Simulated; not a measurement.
Input file:

```yaml
crystal:
  lattice:
    - [-0.0802602945, 3.017960676, 3.164903046]
    - [3.166329069, -0.1244050065, 3.209047758]
    - [3.0605863635, 2.9563626825, -0.018662301]
  atoms:
    - { symbol: Ba, position: [-0.0141110627, 0.0150723375, -0.0029370494] }
    - { symbol: F, position: [0.2802978984, 0.2191117885, 0.2429759197] }
    - { symbol: F, position: [0.7338131643, 0.7658158739, 0.7599611297] }
basis:
  ecutwfc: 420
kpoints:
  mp_grid: { grid: [6, 6, 6] }
hamiltonian:
  xc: pbesol
scf:
  occupations: { method: gaussian, width: 0.02 }
output:
  forces: true
  stress: true
  eigenvalues: true
  write_density: true
  write_potential: true
  elf: true
  volumetric_format: npy
```

Command:
```bash
dft run input.yaml --threads 1 --pin off --max-ram 1331MiB --backend cpu --events-out ev --progress --plain --runs-dir out
```

Computed with DFT PBEsol, scalar-relativistic, plane waves, PAW.

Part of what the program printed, abridged:

```
Pseudopotentials: kind: paw
Pseudopotential: Ba, paw, valence charge 10, recommended cutoff 420 eV (normal)
Pseudopotential: F, paw, valence charge 7, recommended cutoff 420 eV (normal)
Functional definition: PBEsol
Crystal: 3 atoms, lattice volume = 61.412 Å³
Basis set: ecut = 420 eV, 1211 PW (Γ), exchange–correlation on 60×64×60 points (8 copies of the dense FFT grid, shifted against one another)
Bands: 16, of which v1, the nominal top of the filled ones, is band 12 counted from 1 (11 counted from 0)
Symmetry: 1 space group operations
Space group: P1 (ITA 1), of the structure as read, at distance tolerance 3.9e-5 Å
k-points: 112 of 216 (time reversal used)
Initial density: superposition of atomic densities (neutral atoms: chi_scale 0, normalization atom), corrected by the library's trained network
Initial wavefunctions: pseudopotential atomic-orbital guess
Functional: x = pbesol(κ = 0.804, μ = 0.12345679), c = pbesol(β = 0.046)
SCF iter   1: F=—  HF=-7469.512266 eV  |F-HF|=—  |Δ(HF+E_count)|=         —  Δρ=1.15e-2  dr2=5.14e-2  ethr=1.77e-3  ⟨swp⟩=8.6  Hψ=13260  notcnv=0
SCF iter   2: F=—  HF=-7469.502238 eV  |F-HF|=—  |Δ(HF+E_count)|=   1.00e-2  Δρ=6.50e-3  dr2=1.62e-2  ethr=2.14e-4  ⟨swp⟩=3.0  Hψ=4636  notcnv=0
SCF iter   3: F=—  HF=-7469.497685 eV  |F-HF|=—  |Δ(HF+E_count)|=   4.55e-3  Δρ=5.50e-4  dr2=1.13e-4  ethr=6.75e-5  ⟨swp⟩=2.6  Hψ=3048  notcnv=0
SCF iter   4: F=—  HF=-7469.497814 eV  |F-HF|=—  |Δ(HF+E_count)|=   1.29e-4  Δρ=3.17e-4  dr2=3.55e-5  ethr=4.69e-7  ⟨swp⟩=2.0  Hψ=3336  notcnv=0
SCF iter   5: F=—  HF=-7469.497812 eV  |F-HF|=—  |Δ(HF+E_count)|=   2.11e-6  Δρ=6.56e-5  dr2=1.56e-6  ethr=1.48e-7  ⟨swp⟩=2.0  Hψ=2464  notcnv=0
SCF iter   6: F=-7469.497811 eV  HF=-7469.497811 eV  |F-HF|=7.46e-11  |Δ(HF+E_count)|=   2.20e-7  Δρ=1.45e-5  dr2=7.63e-8  ethr=4.17e-10  ⟨swp⟩=8.0  Hψ=15281  notcnv=0
SCF 1 converged in 6 iterations: F = -7469.497811 eV  dr2 = 7.63e-8
SCF converged after 6 iterations
Free energy (F): -7469.497811 eV
Harris-Foulkes:  -7469.497811 eV  (|F-HF|=7.46e-11)
Internal energy: -7469.497811 eV  (E = F + TS)
E sigma→0 (E₀):  -7469.497811 eV
Fermi energy:    6.033403 eV
--- Per-component energies (eV) ---
  E_band       = -110.657097
  E_kinetic    = 581.449390
  E_local      = -1578.298138  (includes V_loc(G=0)·N_el)
  E_nonlocal   = 205.507529
  E_hartree    = 594.479126
  E_xc         = -325.557713
  E_vxc        = -340.188650  (∫ρ·V_xc dr)
  E_paw        = -5527.325899  (= ΣΔE_a)
  E_vpaw       = -168.090788  (= ΣTr[D̂ρ^β])
  E_aug_tail   = 0.004053  (compensation charges beyond the density's cutoff)
  E_ewald      = -1419.992478
  E_core_change = 0.236318  (= ΣΔE_core)
  E_smearing   =  0.000000  (= −TS)
--- Forces (eV/Å), atoms counted from 1 ---
  atom   1  Ba    -0.10168332     0.16396348     0.09705583
  atom   2  F      0.39613498    -0.22543154    -0.01922989
  atom   3  F     -0.29450903     0.06150811    -0.07784175
--- Stress (GPa, compression-positive) ---
       -2.555632       1.219805      -0.087577
        1.219805      -1.101470       1.091556
       -0.087577       1.091557      -3.527963
  P = ⅓ Tr σ = -2.3950 GPa (-23.950 kbar)
--- Band table (eV; the first three rows and the last of 112) ---
  k-point 0: bands = ["-20.3036", "-16.0380", "-15.9908", "-5.2077", "-5.1567", "-5.1468", "1.2407", "1.3046", "1.4258", "2.5424", "2.6786", "2.8080", "9.2468", "11.6291", "12.0790", "13.4283"]
  k-point 1: bands = ["-20.2567", "-16.0771", "-16.0331", "-5.2628", "-5.2189", "-5.1667", "1.3497", "1.4403", "1.6380", "2.4601", "2.5837", "2.7629", "9.8462", "11.7180", "11.9162", "13.3998"]
  k-point 2: bands = ["-20.1582", "-16.1920", "-16.0862", "-5.3783", "-5.3262", "-5.1979", "1.5441", "1.6037", "2.1361", "2.2497", "2.5580", "2.7001", "10.9531", "11.7001", "11.9357", "12.9292"]
  k-point 111: bands = ["-20.0800", "-16.2893", "-16.1303", "-5.4324", "-5.3061", "-5.2565", "1.7086", "1.8016", "2.1262", "2.3967", "2.5737", "2.6183", "11.3284", "11.6581", "11.9977", "12.1514"]
```

Self-consistency was reached.

Timing: the PBEsol single point behind this (3 atoms in its input) took 34 s on one thread (processor not recorded). The program was a development build.
